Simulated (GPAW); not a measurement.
# YN (Fm-3m) in GPAW: notebook

One crystal, YN, is run at these levels: PBEsol; tasks: relaxation of cell and atoms.

All numbers are computed with GPAW 26.7.0; they aren't measurements. Logs are shortened: lines on timing, memory, paths and dates and some standing lists are left out, and cuts for length are marked. The log counts tension as positive stress, the text compression.

**1. The crystal as given**

Symmetry: Fm-3m, No. 225, cubic system. The conventional cell has a = 4.877 Å, b = 4.877 Å, c = 4.877 Å, α = 90.00°, β = 90.00°, γ = 90.00°. Around Y (site symmetry m-3m) lie 6 N at 2.44 Å. Around N (site symmetry m-3m) lie 6 Y at 2.44 Å.

**2. Relaxation of cell and atoms, PBEsol**

run.py

```python
from ase.filters import FrechetCellFilter
from ase.io import read, write
from ase.optimize import BFGS
from gpaw import GPAW, PW, setup_paths

setup_paths.insert(0, '.')

atoms = read('POSCAR')

calc = GPAW(mode=PW(800),
            xc='PBEsol',
            kpts={'size': (9, 9, 9), 'gamma': True},
            occupations={'name': 'fermi-dirac', 'width': 0.05},
            nbands=18,
            convergence={'density': 1e-05, 'forces': 0.0001},
            maxiter=150,
            txt='gpaw.txt')
atoms.calc = calc
opt = BFGS(FrechetCellFilter(atoms), trajectory='relax.traj', logfile='-')
done = opt.run(fmax=0.02, steps=60)
calc.write('gs.gpw')
write('result.traj', atoms)
print('Converged:', done)
print('Cell:', atoms.cell.cellpar().round(4))
print('Volume:', round(atoms.get_volume(), 4))
print(atoms.get_scaled_positions().round(5))
```

POSCAR

```
YN
1.0
    0.0000000000      2.4385000000      2.4385000000
    2.4385000000      0.0000000000      2.4385000000
    2.4385000000      2.4385000000      0.0000000000
Y N
1 1
Direct
    0.0000000000      0.0000000000      0.0000000000
    0.5000000000      0.5000000000      0.5000000000
```

Potentials or basis: PAW data sets generated in the run's folder for this functional, pw.

On the command line:

```
gpaw-setup -f PBEsol N Y
OMP_NUM_THREADS=1 python run.py
```

gpaw.txt:

```text
__  _  _
 | _ |_)|_||  |
 |__||  | ||/\| - 26.7.0

Input parameters:
  mode=PW(ecut=800.0),
  convergence={'density': 1e-05, 'forces': 0.0001},
  kpts=MonkhorstPack(size=(9, 9, 9), gamma=True),
  maxiter=150,
  nbands=18,
  occupations=Occupations(name='fermi-dirac', width=0.05),
  xc=XC(name='PBEsol')

Diagonalizing LCAO Hamiltonian
Converting LCAO to pw mode

               N

       Y

Atoms  # Å, Bohr magnetons
|   | symbol |        x |        y |        z |    initial magnetic moments |
|---|--------|----------|----------|----------|-----------------------------|
| 0 |      Y | 0.000000 | 0.000000 | 0.000000 | ( 0.0000,  0.0000,  0.0000) |
| 1 |      N | 2.438500 | 2.438500 | 2.438500 | ( 0.0000,  0.0000,  0.0000) |

Unit cell  # Å
| periodic |        x |        y |        z |  lengths |    angles |
|----------|----------|----------|----------|----------|-----------|
|      yes | 0.000000 | 2.438500 | 2.438500 | 3.448560 | 60.000000 |
|      yes | 2.438500 | 0.000000 | 2.438500 | 3.448560 | 60.000000 |
|      yes | 2.438500 | 2.438500 | 0.000000 | 3.448560 | 60.000000 |

Number of symmetries: 48
Symmetry operations  # r_c * U_cc + t_c -> r_c
|    | kind |            matrix            |
|----|------|------------------------------|
|  0 |  σ   |  1, 0, 0,  1, 0,-1,  1,-1, 0 |
|  1 |  C2  |  1, 0, 0,  1,-1, 0,  1, 0,-1 |
|  2 |  E   |  1, 0, 0,  0, 1, 0,  0, 0, 1 |
|  3 |  σ   |  1, 0, 0,  0, 0, 1,  0, 1, 0 |
|  4 |  C4  |  1, 0,-1,  1, 0, 0,  1,-1, 0 |
|  5 |  S6  |  1, 0,-1,  1,-1, 0,  1, 0, 0 |
|  6 |  σ   |  1, 0,-1,  0, 1,-1,  0, 0,-1 |
|  7 |  C3  |  1, 0,-1,  0, 0,-1,  0, 1,-1 |
|  8 |  S6  |  1,-1, 0,  1, 0, 0,  1, 0,-1 |
[... 173 lines left out ...]
SCF iterations
|iter     | |      energy | eigst |  dens |force |
|---------|-|-------------|-------|-------|------|
|iter:   1| |  -19.406913 | -0.25 |       |      |
|iter:   2| |  -18.763451 | -2.16 | -0.83 |      |
|iter:   3| |  -17.472114 | -1.32 | -0.89 |      |
|iter:   4| |  -17.461928 | -2.73 | -1.49 |      |
|iter:   5| |  -17.462768 | -3.13 | -1.68 |      |
|iter:   6| |  -17.462192c| -4.70 | -2.63 |      |
|iter:   7| |  -17.462202c| -5.91 | -3.19 |      |
|iter:   8| |  -17.462205c| -7.22 | -3.80 |      |
|iter:   9| |  -17.462204c| -8.22c| -4.27 |      |
|iter:  10| |  -17.462204c| -9.23c| -5.36c|      |
|iter:  11| |  -17.462204c| -9.94c| -5.89c|-23.76c|

Converged in 11 steps
Energy contributions relative to reference atoms: (reference = -93513.408812)

Energy contributions:
  Kinetic:          13.379467
  Coulomb:         -13.743720
  Zero:             -0.207138
  External:          0.000000
  Xc:              -16.890553
  Entropy:          -0.000520
  Spinorbit:         0.000000
  ----------------------------
  Free energy:     -17.462464
  Extrapolated:    -17.462204
[... 26 lines left out ...]
Gap: 0.175 eV
Transition (v -> c):
  (s=0, k=0, n=7, [0.00, 0.00, 0.00]) -> (s=0, k=30, n=8, [0.44, 0.44, 0.00])
Direct/indirect transitions are different
[... 230 lines left out ...]
|iter:   7| |  -17.464761c| -7.93c| -5.17c|      |
|iter:   8| |  -17.464761c| -8.89c| -5.61c|-23.77c|

Converged in 8 steps
Energy contributions relative to reference atoms: (reference = -93513.408812)

Energy contributions:
  Kinetic:          14.064755
  Coulomb:         -14.285383
  Zero:             -0.210102
  External:          0.000000
  Xc:              -17.033755
  Entropy:          -0.000551
  Spinorbit:         0.000000
  ----------------------------
  Free energy:     -17.465036
  Extrapolated:    -17.464761
[... 26 lines left out ...]
Gap: 0.164 eV
Transition (v -> c):
  (s=0, k=0, n=7, [0.00, 0.00, 0.00]) -> (s=0, k=30, n=8, [0.44, 0.44, 0.00])
Direct/indirect transitions are different
Direct gap: 0.564 eV
Transition at: (s=0, k=30, n=7, [0.44, 0.44, 0.00])

Stress tensor  # eV/Ang^3
|         x |         y |         z |
|-----------|-----------|-----------|
|  0.013780 | -0.000000 |  0.000000 |
| -0.000000 |  0.013780 | -0.000000 |
|  0.000000 | -0.000000 |  0.013780 |

Forces  # eV/Ang
|        x |        y |       z |
|----------|----------|---------|
| -0.00000 |  0.00000 | 0.00000 |  # Y    0
| -0.00000 | -0.00000 | 0.00000 |  # N    1

Interpolating wave functions to new cell

               N

       Y

Atoms  # Å, Bohr magnetons
|   | symbol |         x |         y |         z |    initial magnetic moments |
|---|--------|-----------|-----------|-----------|-----------------------------|
| 0 |      Y | -0.000000 | -0.000000 | -0.000000 | ( 0.0000,  0.0000,  0.0000) |
| 1 |      N |  2.422607 |  2.422607 |  2.422607 | ( 0.0000,  0.0000,  0.0000) |

Unit cell  # Å
| periodic |         x |         y |        z |  lengths |    angles |
|----------|-----------|-----------|----------|----------|-----------|
|      yes | -0.000000 |  2.422607 | 2.422607 | 3.426084 | 60.000000 |
|      yes |  2.422607 | -0.000000 | 2.422607 | 3.426084 | 60.000000 |
|      yes |  2.422607 |  2.422607 | 0.000000 | 3.426084 | 60.000000 |

Number of symmetries: 48
Symmetry operations  # r_c * U_cc + t_c -> r_c
|    | kind |            matrix            |
|----|------|------------------------------|
|  0 |  σ   |  1, 0, 0,  1, 0,-1,  1,-1, 0 |
|  1 |  C2  |  1, 0, 0,  1,-1, 0,  1, 0,-1 |
|  2 |  E   |  1, 0, 0,  0, 1, 0,  0, 0, 1 |
|  3 |  σ   |  1, 0, 0,  0, 0, 1,  0, 1, 0 |
|  4 |  C4  |  1, 0,-1,  1, 0, 0,  1,-1, 0 |
|  5 |  S6  |  1, 0,-1,  1,-1, 0,  1, 0, 0 |
|  6 |  σ   |  1, 0,-1,  0, 1,-1,  0, 0,-1 |
|  7 |  C3  |  1, 0,-1,  0, 0,-1,  0, 1,-1 |
|  8 |  S6  |  1,-1, 0,  1, 0, 0,  1, 0,-1 |
[... 173 lines left out ...]
SCF iterations
|iter     | |      energy | eigst |  dens |force |
|---------|-|-------------|-------|-------|------|
|iter:   1| |  -17.473824 | -1.77 |       |      |
|iter:   2| |  -17.472095 | -4.45 | -2.02 |      |
|iter:   3| |  -17.466310c| -3.69 | -2.08 |      |
|iter:   4| |  -17.466199c| -4.66 | -2.71 |      |
|iter:   5| |  -17.466266c| -6.03 | -3.38 |      |
|iter:   6| |  -17.466277c| -6.39 | -3.54 |      |
|iter:   7| |  -17.466277c| -8.42c| -4.82 |      |
|iter:   8| |  -17.466277c| -9.08c| -5.27c|      |
|iter:   9| |  -17.466277c|-10.04c| -6.41c|-24.18c|

Converged in 9 steps
Energy contributions relative to reference atoms: (reference = -93513.408812)

Energy contributions:
  Kinetic:          15.562104
  Coulomb:         -15.467198
  Zero:             -0.217019
  External:          0.000000
  Xc:              -17.343854
  Entropy:          -0.000620
  Spinorbit:         0.000000
  ----------------------------
  Free energy:     -17.466587
  Extrapolated:    -17.466277
[... 26 lines left out ...]
Gap: 0.140 eV
Transition (v -> c):
  (s=0, k=0, n=7, [0.00, 0.00, 0.00]) -> (s=0, k=30, n=8, [0.44, 0.44, 0.00])
Direct/indirect transitions are different
Direct gap: 0.529 eV
Transition at: (s=0, k=30, n=7, [0.44, 0.44, 0.00])

Stress tensor  # eV/Ang^3
|         x |         y |         z |
|-----------|-----------|-----------|
| -0.000282 | -0.000000 | -0.000000 |
| -0.000000 | -0.000282 |  0.000000 |
| -0.000000 |  0.000000 | -0.000282 |

Forces  # eV/Ang
|        x |        y |        z |
|----------|----------|----------|
| -0.00000 | -0.00000 | -0.00000 |  # Y    0
| -0.00000 | -0.00000 | -0.00000 |  # N    1

# Writing to gs.gpw (mode='')
```

stdout:

```text
Step          Energy          fmax
BFGS:    0      -17.462464        0.291214
BFGS:    1      -17.465036        0.198574
BFGS:    2      -17.466587        0.004005
Converged: True
Cell: [ 3.4261  3.4261  3.4261 60.     60.     60.    ]
Volume: 28.4367
[[0.  0.  0. ]
 [0.5 0.5 0.5]]
```

Wall time 54 s (1 thread of Arm Neoverse V2, shared host); peak memory 0.19 GiB.

Results:

| Quantity | Value |
| --- | --- |
| Free energy | -17.4666 eV |
| Relaxed volume | 14.22 Å³/atom |
| Relaxed cell | a = 3.426 Å, b = 3.426 Å, c = 3.426 Å, α = 60.00°, β = 60.00°, γ = 60.00° |
| Space group after relaxing (to 0.05 Å) | Fm-3m (No. 225) |
| Energy gained by relaxing | 2.0 meV/atom |
| Ionic steps | 3 |
| Pressure after relaxing | 0.0 GPa |
| Band gap on the k mesh | 0.14 eV, indirect (least direct gap 0.53 eV) |

The path:
| step | energy change (eV) | largest force (eV/Å) | pressure (GPa) | volume (Å³) |
| --- | --- | --- | --- | --- |
| 1 | 0.0000 | 0.0000 | -3.22 | 29.00 |
| 2 | -0.0026 | 0.0000 | -2.21 | 28.82 |
| 3 | -0.0041 | 0.0000 | 0.05 | 28.44 |

Final structure:
```
CELL_PARAMETERS angstrom
0.00000 2.42261 2.42261
2.42261 0.00000 2.42261
2.42261 2.42261 0.00000
ATOMIC_POSITIONS crystal
Y 0.00000 0.00000 0.00000
N 0.50000 0.50000 0.50000
```

Levels at points of the mesh, in eV from the valence-band top:
```
           k point  band 5  band 6  band 7  band 8  band 9  band 10  band 11  band 12
(0.00, 0.00, 0.00)  -12.89    0.00    0.00    0.00    3.15     3.15     3.15     4.34
```

Caveat: the real-space grid changes only in steps as the cell moves; an odd mesh through Γ misses points on the zone boundary, where band edges often lie.

**3. Relaxation of cell and atoms, PBEsol, target pressure 2 GPa, at which the enthalpy is minimised**

run.py: that of step 2 with these lines changed.

```diff
@@ -3,2 +3,3 @@
 from ase.optimize import BFGS
+from ase.units import GPa
 from gpaw import GPAW, PW, setup_paths
@@ -18,3 +19,3 @@
 atoms.calc = calc
-opt = BFGS(FrechetCellFilter(atoms), trajectory='relax.traj', logfile='-')
+opt = BFGS(FrechetCellFilter(atoms, scalar_pressure=2 * GPa), trajectory='relax.traj', logfile='-')
 done = opt.run(fmax=0.02, steps=60)
```

POSCAR is that of step 2.

Potentials or basis: PAW data sets generated in the run's folder for this functional, pw.

On the command line:

```
gpaw-setup -f PBEsol N Y
OMP_NUM_THREADS=1 python run.py
```

gpaw.txt:

```text
__  _  _
 | _ |_)|_||  |
 |__||  | ||/\| - 26.7.0

Input parameters:
  mode=PW(ecut=800.0),
  convergence={'density': 1e-05, 'forces': 0.0001},
  kpts=MonkhorstPack(size=(9, 9, 9), gamma=True),
  maxiter=150,
  nbands=18,
  occupations=Occupations(name='fermi-dirac', width=0.05),
  xc=XC(name='PBEsol')

Diagonalizing LCAO Hamiltonian
Converting LCAO to pw mode

               N

       Y

Atoms  # Å, Bohr magnetons
|   | symbol |        x |        y |        z |    initial magnetic moments |
|---|--------|----------|----------|----------|-----------------------------|
| 0 |      Y | 0.000000 | 0.000000 | 0.000000 | ( 0.0000,  0.0000,  0.0000) |
| 1 |      N | 2.438500 | 2.438500 | 2.438500 | ( 0.0000,  0.0000,  0.0000) |

Unit cell  # Å
| periodic |        x |        y |        z |  lengths |    angles |
|----------|----------|----------|----------|----------|-----------|
|      yes | 0.000000 | 2.438500 | 2.438500 | 3.448560 | 60.000000 |
|      yes | 2.438500 | 0.000000 | 2.438500 | 3.448560 | 60.000000 |
|      yes | 2.438500 | 2.438500 | 0.000000 | 3.448560 | 60.000000 |

Number of symmetries: 48
Symmetry operations  # r_c * U_cc + t_c -> r_c
|    | kind |            matrix            |
|----|------|------------------------------|
|  0 |  σ   |  1, 0, 0,  1, 0,-1,  1,-1, 0 |
|  1 |  C2  |  1, 0, 0,  1,-1, 0,  1, 0,-1 |
|  2 |  E   |  1, 0, 0,  0, 1, 0,  0, 0, 1 |
|  3 |  σ   |  1, 0, 0,  0, 0, 1,  0, 1, 0 |
|  4 |  C4  |  1, 0,-1,  1, 0, 0,  1,-1, 0 |
|  5 |  S6  |  1, 0,-1,  1,-1, 0,  1, 0, 0 |
|  6 |  σ   |  1, 0,-1,  0, 1,-1,  0, 0,-1 |
|  7 |  C3  |  1, 0,-1,  0, 0,-1,  0, 1,-1 |
|  8 |  S6  |  1,-1, 0,  1, 0, 0,  1, 0,-1 |
[... 228 lines left out ...]
Gap: 0.175 eV
Transition (v -> c):
  (s=0, k=0, n=7, [0.00, 0.00, 0.00]) -> (s=0, k=30, n=8, [0.44, 0.44, 0.00])
Direct/indirect transitions are different
Direct gap: 0.580 eV
Transition at: (s=0, k=30, n=7, [0.44, 0.44, 0.00])

Stress tensor  # eV/Ang^3
|         x |        y |         z |
|-----------|----------|-----------|
|  0.020084 | 0.000000 | -0.000000 |
|  0.000000 | 0.020084 |  0.000000 |
| -0.000000 | 0.000000 |  0.020084 |

Forces  # eV/Ang
|       x |       y |       z |
|---------|---------|---------|
| 0.00000 | 0.00000 | 0.00000 |  # Y    0
| 0.00000 | 0.00000 | 0.00000 |  # N    1

[... 17 lines left out ...]
|      yes |  2.430289 |  2.430289 | -0.000000 | 3.436947 | 60.000000 |

Number of symmetries: 48
Symmetry operations  # r_c * U_cc + t_c -> r_c
|    | kind |            matrix            |
|----|------|------------------------------|
|  0 |  σ   |  1, 0, 0,  1, 0,-1,  1,-1, 0 |
|  1 |  C2  |  1, 0, 0,  1,-1, 0,  1, 0,-1 |
|  2 |  E   |  1, 0, 0,  0, 1, 0,  0, 0, 1 |
|  3 |  σ   |  1, 0, 0,  0, 0, 1,  0, 1, 0 |
|  4 |  C4  |  1, 0,-1,  1, 0, 0,  1,-1, 0 |
|  5 |  S6  |  1, 0,-1,  1,-1, 0,  1, 0, 0 |
|  6 |  σ   |  1, 0,-1,  0, 1,-1,  0, 0,-1 |
|  7 |  C3  |  1, 0,-1,  0, 0,-1,  0, 1,-1 |
|  8 |  S6  |  1,-1, 0,  1, 0, 0,  1, 0,-1 |
[... 226 lines left out ...]
Gap: 0.157 eV
Transition (v -> c):
  (s=0, k=0, n=7, [0.00, 0.00, 0.00]) -> (s=0, k=30, n=8, [0.44, 0.44, 0.00])
Direct/indirect transitions are different
Direct gap: 0.554 eV
Transition at: (s=0, k=30, n=7, [0.44, 0.44, 0.00])

Stress tensor  # eV/Ang^3
|         x |         y |         z |
|-----------|-----------|-----------|
|  0.009797 | -0.000000 |  0.000000 |
| -0.000000 |  0.009797 | -0.000000 |
|  0.000000 | -0.000000 |  0.009797 |

Forces  # eV/Ang
|        x |        y |        z |
|----------|----------|----------|
|  0.00000 |  0.00000 | -0.00000 |  # Y    0
| -0.00000 | -0.00000 | -0.00000 |  # N    1

Interpolating wave functions to new cell

               N

       Y

Atoms  # Å, Bohr magnetons
|   | symbol |        x |        y |        z |    initial magnetic moments |
|---|--------|----------|----------|----------|-----------------------------|
| 0 |      Y | 0.000000 | 0.000000 | 0.000000 | ( 0.0000,  0.0000,  0.0000) |
| 1 |      N | 2.413148 | 2.413148 | 2.413148 | ( 0.0000,  0.0000,  0.0000) |

Unit cell  # Å
| periodic |         x |         y |        z |  lengths |    angles |
|----------|-----------|-----------|----------|----------|-----------|
|      yes | -0.000000 |  2.413148 | 2.413148 | 3.412707 | 60.000000 |
|      yes |  2.413148 | -0.000000 | 2.413148 | 3.412707 | 60.000000 |
|      yes |  2.413148 |  2.413148 | 0.000000 | 3.412707 | 60.000000 |

Number of symmetries: 48
Symmetry operations  # r_c * U_cc + t_c -> r_c
|    | kind |            matrix            |
|----|------|------------------------------|
|  0 |  σ   |  1, 0, 0,  1, 0,-1,  1,-1, 0 |
|  1 |  C2  |  1, 0, 0,  1,-1, 0,  1, 0,-1 |
|  2 |  E   |  1, 0, 0,  0, 1, 0,  0, 0, 1 |
|  3 |  σ   |  1, 0, 0,  0, 0, 1,  0, 1, 0 |
|  4 |  C4  |  1, 0,-1,  1, 0, 0,  1,-1, 0 |
|  5 |  S6  |  1, 0,-1,  1,-1, 0,  1, 0, 0 |
|  6 |  σ   |  1, 0,-1,  0, 1,-1,  0, 0,-1 |
|  7 |  C3  |  1, 0,-1,  0, 0,-1,  0, 1,-1 |
|  8 |  S6  |  1,-1, 0,  1, 0, 0,  1, 0,-1 |
[... 226 lines left out ...]
Gap: 0.118 eV
Transition (v -> c):
  (s=0, k=0, n=7, [0.00, 0.00, 0.00]) -> (s=0, k=30, n=8, [0.44, 0.44, 0.00])
Direct/indirect transitions are different
Direct gap: 0.497 eV
Transition at: (s=0, k=30, n=7, [0.44, 0.44, 0.00])

Stress tensor  # eV/Ang^3
|         x |         y |         z |
|-----------|-----------|-----------|
| -0.013313 | -0.000000 |  0.000000 |
| -0.000000 | -0.013313 | -0.000000 |
|  0.000000 | -0.000000 | -0.013313 |

Forces  # eV/Ang
|       x |        y |       z |
|---------|----------|---------|
| 0.00000 | -0.00000 | 0.00000 |  # Y    0
| 0.00000 | -0.00000 | 0.00000 |  # N    1

# Writing to gs.gpw (mode='')
```

stdout:

```text
Step          Energy          fmax
BFGS:    0      -17.100457        0.472218
BFGS:    1      -17.107603        0.319812
BFGS:    2      -17.112681        0.011665
Converged: True
Cell: [ 3.4127  3.4127  3.4127 60.     60.     60.    ]
Volume: 28.1049
[[0.  0.  0. ]
 [0.5 0.5 0.5]]
```

It took 54 s on 1 thread of Arm Neoverse V2, shared host; peak memory 0.21 GiB.

Results:

```yaml
Free_energy: -17.4635 eV
Relaxed_volume: 14.05 Å³/atom
Relaxed_cell: a = 3.413 Å, b = 3.413 Å, c = 3.413 Å, α = 60.00°, β = 60.00°, γ = 60.00°
Space_group_after_relaxing_to_0.05_Å: Fm-3m (No. 225)
Energy_change_on_relaxing_the_enthalpy_is_what_falls: -0.5 meV/atom
Ionic_steps: 3
Pressure_after_relaxing: 2.1 GPa
Band_gap_on_the_k_mesh: 0.12 eV, indirect (least direct gap 0.50 eV)
```

Step by step:
```tsv
step	energy change (eV)	largest force (eV/Å)	pressure (GPa)	volume (Å³)
1	0.0000	0.0000	-3.22	29.00
2	-0.0035	0.0000	-1.57	28.71
3	-0.0010	0.0000	2.13	28.10
```

Final structure:
```
Y N
1.0
     0.00000    2.41315    2.41315
     2.41315    0.00000    2.41315
     2.41315    2.41315    0.00000
Y N
1 1
Direct
  0.00000 0.00000 0.00000
  0.50000 0.50000 0.50000
```

Levels at points of the mesh, in eV from the valence-band top:
| k point | band 4 | band 5 | band 6 | band 7 | band 8 | band 9 | band 10 | band 11 | band 12 | band 13 |
| --- | --- | --- | --- | --- | --- | --- | --- | --- | --- | --- |
| (0.00, 0.00, 0.00) | -20.17 | -12.92 | 0.00 | 0.00 | 0.00 | 3.16 | 3.16 | 3.16 | 4.46 | 5.27 |

Caveat: the real-space grid changes only in steps as the cell moves; an odd mesh through Γ misses points on the zone boundary, where band edges often lie.

(Continued in part 2 of 3.)
